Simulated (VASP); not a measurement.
Set up this calculation in VASP 6.6.1, as the native input.

- Task: single point
- Functional: PBE
- Potentials or basis: VASP PAW PBE potentials, release 64 (Al, P)
- Cutoff: 520 eV
- k mesh: 2 × 3 × 3, shifted
- Occupations: gaussian, width 0.01 eV
- Spin: no spin polarisation
- Dipole correction: no
- Further INCAR settings: ALGO = Normal; EDIFF = 1e-07; NBANDS = 36

The structure of AlP lies in POSCAR:

```
AlP
1.0
    0.0000000000      0.0000000000      6.3808424444
    5.8314336284     -3.3667797750      0.0000000000
   -0.0000000001      6.7335595502      0.0000000000
Al P
6 6
Direct
    0.0000468392      0.0000000000      0.3333333333
    0.0000468392      0.6666666667      0.6666666667
    0.0000468392      0.3333333333      0.0000000000
    0.5000468392      0.3333333333      0.3333333333
    0.5000468392      0.0000000000      0.6666666667
    0.5000468392      0.6666666667      1.0000000000
    0.3749531608      0.0000000000      0.3333333333
    0.3749531608      0.6666666667      0.6666666667
    0.3749531608      0.3333333333      0.0000000000
    0.8749531608      0.3333333333      0.3333333333
    0.8749531608      0.0000000000      0.6666666667
    0.8749531608      0.6666666667      1.0000000000
```

Measurements of this composition are mostly on another form, of space group No. 216.

The cell isn't the ideal one: the perfect crystal in a cell of 12 atoms.

The input as run:

INCAR

```
SYSTEM = AlP
  PREC = Accurate
  ENCUT = 520
  EDIFF = 1E-7
  ISMEAR = 0
  SIGMA = 0.01
  LREAL = .FALSE.
  LASPH = .TRUE.
  NELM = 100
  ALGO = Normal
  ISIF = 2
  LWAVE = .FALSE.
  LCHARG = .FALSE.
  GGA = PE
  NBANDS = 36
```

KPOINTS

```
Automatic mesh
0
Gamma
  2 3 3
  0.5 0 0
```

Potentials or basis: VASP PAW PBE potentials, release 64 (Al, P).

Run with:

```bash
$ cat potpaw_PBE.64/Al/POTCAR potpaw_PBE.64/P/POTCAR > POTCAR
$ mpirun -np 1 vasp_std > vasp.out
```

Results of the run:

```
Pressure               : -0.1 GPa
Largest force          : 0.007 eV/Å
Band gap on the k mesh : 2.42 eV
```

Caveat: the k mesh is coarse (spacing up to 0.49 Å⁻¹), so the values aren't converged.

Wall time 34 s on 1 thread of Intel(R) Xeon(R) Platinum 8488C (Sapphire Rapids), on a shared host, peak memory 0.33 GiB.
